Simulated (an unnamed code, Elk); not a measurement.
Core levels against volume in KCl

```xyz
2
Lattice="0.0000 3.1561 3.1561 3.1561 0.0000 3.1561 3.1561 3.1561 0.0000" Properties=species:S:1:pos:R:3 pbc="T T T"
K     0.0000    0.0000    0.0000
Cl    3.1561    3.1561    3.1561
```

Atom numbers follow the list: K1, Cl2.

The cell is a measured one (Crystallography Open Database entry 9003114); the temperature and pressure of the measurement aren't taken into account, and nothing was relaxed.

Level of theory: Elk 11.2.3 with local patches, DFT, PBE, all-electron APW+lo, Dirac cores, scalar-relativistic bands.

Numerical set-up: a Γ-centred 7×7×7 k mesh, Fermi–Dirac smearing of 0.0272 eV, R·Kmax = 8 on the mean sphere radius, lmax = 10, no spin polarisation; local orbitals for empty d or f shells were added to the species files; the unnamed code's LAPW agrees with Elk's plain run of this crystal within 0.15 eV in the gap (where the two part, Elk's levels and gaps are left out).

The cell is scaled evenly. Fractional coordinates are held (clamped ions).

Sphere radii are held at K 2.40, Cl 2.20 bohr; cores are solved by the Dirac equation on point nuclei.

Only quantities that a quadratic follows smoothly over the whole series are listed; rougher ones are left out.

```csv
ln(V/Vcell),K 2p3/2 below the valence top (eV)
-0.0619,270.697
-0.0408,270.756
-0.0202,270.813
-0.0101,270.842
0.0000,270.871
0.0100,270.900
0.0392,270.985
0.0583,271.042
```

(1) Fit the series: how does the valence top move against each core level?

(2) One run, at ln(V/Vcell) = 0.0198, is withheld. Predict its row.

## Answers

(1) Least-squares fits y = p0 + p1 x + p2 x² to the rows give K 2p3/2 below the valence top (eV): p1 = 2.87, p2 = 1. Were the core levels fixed on an absolute scale, p1 would be the deformation potential of the valence top; they shift too, and differently on each atom.

(2) The fits give 270.928; the run gave 270.928.

Wall time of the runs with 2 atoms in the input: unnamed code, 11 s. They ran on one thread of various AMD EPYC, Arm Neoverse and Intel Xeon processors. The hosts were shared, and the unnamed code was a development build.
